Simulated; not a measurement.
## CsBr: from supercell energies to defect levels (Cs interstitial)

These are results of an electronic-structure code, DFT PBE, scalar-relativistic, plane waves, PAW, not measurements. Run with 420 eV cutoff, 2×2×2 k-mesh, Gaussian smearing of 0.01 eV, collinear spin in charge 0 alone.

Host crystal, relaxed:

```
CELL_PARAMETERS angstrom
4.38651 0.00000 0.00000
0.00000 4.38651 0.00000
0.00000 0.00000 4.38651
ATOMIC_POSITIONS crystal
Cs 0.00000 0.00000 0.00000
Br 0.50000 0.50000 0.50000
```

The Cs interstitial was set at (0.000, 0.250, 0.500) of the host cell, in a supercell of 32 sites (1350 Å³), relaxed at fixed cell in each charge q. In charges +1, 0 some atom moved by up to 1.2 Å, so the relaxed defect can differ in kind from the start: near the site, 2 Br at 2.45 Å, 2 Cs at 2.45 Å became none within 3 Å (charge +1); none within 3 Å (charge 0). The host's Kohn–Sham gap is 4.26 eV and its static dielectric constant 9.5 (mean). For each charge: the supercell's free energy over the neutral one with q electrons exchanged at the valence band top, F(q) − F(0) + qE_v; the image-charge term; and the term that aligns the potential far from the defect with the host's.

Spin-orbit coupling is left out, which matters for the bands and energies of heavy elements.

```
 q F(q) − F(0) + qE_v (eV) image charge (eV) alignment (eV)
+1                   -5.010              0.197           0.423
 0                    0.000              0.000           0.000
```

Q: Add the terms and find the levels between neighbouring charges, ε(q/q′) = [A(q′) − A(q)]/(q − q′), with and without the two corrections.

A: A(q): -4.390 eV for +1, 0.000 eV for 0.
| level | corrected (eV over E_v) | uncorrected (eV) |
| --- | --- | --- |
| (+1/0) | 4.39 | 5.01 |

As a check, a point charge in a simple cubic cell of this volume has q²αe²/(2εL) = 0.194 q² eV (e² = 14.40 eV Å, α = 2.837, L = 11.05 Å); the shape of the real cell can change it somewhat. The term grows as q², so it pushes donor levels down and acceptor levels up. The program doubts the alignment for q = +1, so levels beside it are uncertain by about that term.

Q: Which of these charges is lowest with the Fermi level at the valence band top, at mid-gap and at the conduction band bottom?

A: The line A(q) + qE_F that lies lowest gives the charge: +1 at E_F = 0.00 eV, +1 at E_F = 2.13 eV, +1 at E_F = 4.26 eV. (+1/0) falls outside this Kohn–Sham gap, so the change of charge isn't reached within it; the real gap is usually wider and may hold a localised level, while a level that comes from a carrier in the host's bands only marks the band edge and moves with it. In charge 0 the cell has partly filled levels, from a carrier spread over the host's bands, a defect level that the small cell broadens into a band, or a degenerate defect level that the symmetric start can't split, so the levels beside it are doubtful. In charge 0 the extra carrier may sit in the host's bands, sampled away from their edge; a term of -0.13 eV would put the level beside it at that edge (it also undoes corrections that don't apply to a spread carrier) and isn't included above. Charges beyond those computed could lie lower near the band edges.

Q: The neutral defect forms at 3.11 eV with atoms taken from and returned to the elements. What are the formation energies at those three Fermi levels, and what share of sites would hold the defect at 1200 K with E_F at mid-gap, if the host still stood at that temperature?

A: E_f = E_f(0) + A(q) + qE_F = -1.28, 0.85, 2.98 eV. In the dilute limit the share is exp(−E_f/k_BT) = exp(−0.847/0.1034) = 2.8×10⁻⁴, leaving out degeneracy and vibrational entropy. A negative value marks a Fermi level that can't be reached at these chemical potentials: the defect would form first and pull it back. This is the Cs-rich limit; a poorer supply of Cs, or a competing compound of it, raises E_f. The small cell and the narrow Kohn–Sham gap leave errors of tenths of an eV or more, which change the share by orders of magnitude.

Run times: 5 of the runs behind this took 4.6 s to 21 min of wall time each (median 14 s), on 1 to 4 threads of Arm Neoverse V1 or Arm Neoverse V2 (where recorded). Among them: PBE single point (32 atoms), 14 s on 4 threads; PBE relaxation (2 runs, 33 atoms), 90 s to 21 min each on 4 threads. Launch command of the longest: `dft run input.yaml --threads 4 --pin off --max-ram 6144MiB --backend cpu --events-out ev --progress --plain --runs-dir out`. Each time covers all that its run computed. Some machines were shared with other jobs. The program was a development build.
